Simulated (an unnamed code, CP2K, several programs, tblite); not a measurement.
Energy against volume for an 8-atom cell of AlGa3N4 (Pm) from a materials database, at fixed shape and fractional coordinates, computed by several methods (PBE and r2SCAN, where shown, with plane waves in the unnamed code); the cell shown is that of r2SCAN. With free coordinates or axes held, a curve is too stiff, and on another method's shape its minimum isn't the method's own volume. The symmetry is Pm (No. 6, monoclinic); conventional cell a = 5.139 Å, b = 3.163 Å, c = 5.477 Å, β = 90.0°, 11.13 Å³ an atom. Al is surrounded by 4 N at 1.89–1.90 Å; Ga is surrounded by 4 N at 1.94–1.95 Å; Ga is surrounded by 4 N at 1.94–1.96 Å; Ga is surrounded by 4 N at 1.95–1.96 Å; N is surrounded by 1 Al at 1.89 Å and 3 Ga at 1.95 Å; N is surrounded by 2 Al at 1.90 Å and 2 Ga at 1.96 Å; N is surrounded by 4 Ga at 1.94–1.95 Å; N is surrounded by 1 Al at 1.90 Å and 3 Ga at 1.94 Å. Spin-unpolarised throughout; all numbers are computed. Energies count from each curve's lowest point; fits are third-order Birch-Murnaghan.

```
Al Ga N
1.0
     5.13881    0.00000    0.00009
     0.00000    3.16345    0.00000
    -0.00362    0.00000    5.47711
Al Ga N
1 3 4
Direct
  0.00055 0.50000 0.66729
  0.49918 0.50000 0.33505
  0.49923 0.00000 0.83147
  0.99990 0.00000 0.16620
  0.11942 0.50000 0.34060
  0.11732 0.00000 0.82593
  0.62026 0.00000 0.16619
  0.63173 0.50000 0.66727
```

Question: GFN2-xTB (tblite), on the shape of the cell shown, as a cluster of 96 atoms at the zone centre, gives
```
V (Å³/atom)  E (meV/atom)
      9.794         37.11
     10.462          0.00
     11.130          5.71
     11.798         40.83
     12.465         96.08
```
What equilibrium volume and bulk modulus follow?

Answer: V₀ = 10.68 Å³ an atom and B₀ = 144 GPa.

light PBE (260 eV, its own mesh), on the shape of the cell shown:
```
V (Å³/atom)  E (meV/atom)
     10.239        177.46
     10.685         54.87
     11.130         21.13
     11.575          0.00
     12.020          9.80
     12.465         37.30
```
The points scatter about a smooth fit, as a low cutoff and a light mesh can make them, so no fit is quoted.

Question: r2SCAN, on the shape of its own relaxed cell, gives
```tsv
V (Å³/atom)	E (meV/atom)
10.462	27.89
10.796	6.59
11.130	0.00
11.464	5.98
11.798	22.73
```
What equilibrium volume and bulk modulus follow?

Answer: V₀ = 11.13 Å³ an atom and B₀ = 201 GPa.

PBE, on the shape of its own relaxed cell:

| V (Å³/atom) | E (meV/atom) |
| --- | --- |
| 10.787 | 25.59 |
| 11.132 | 6.02 |
| 11.476 | 0.00 |
| 11.820 | 5.42 |
| 12.164 | 20.67 |

V₀ = 11.48 Å³ an atom and B₀ = 178 GPa.

Question: PBE/DZVP (CP2K), on the shape of the cell shown, gives
```
V (Å³/atom)  E (meV/atom)
      9.794        201.89
     10.462         69.54
     11.130          8.75
     11.798          0.00
     12.465         30.74
```
What equilibrium volume and bulk modulus follow?

Answer: V₀ = 11.58 Å³ an atom and B₀ = 177 GPa.

Wall times, where recorded: PBE single point in the unnamed code (11 runs, 8 atoms), 1.2 to 6.9 s each on 2 threads; r2SCAN single point in the unnamed code (5 runs, 8 atoms), 15 to 20 s each on 2 threads. They ran on Arm Neoverse V2. Each time covers all that its run computed. The hosts were shared, and the unnamed code was a development build.
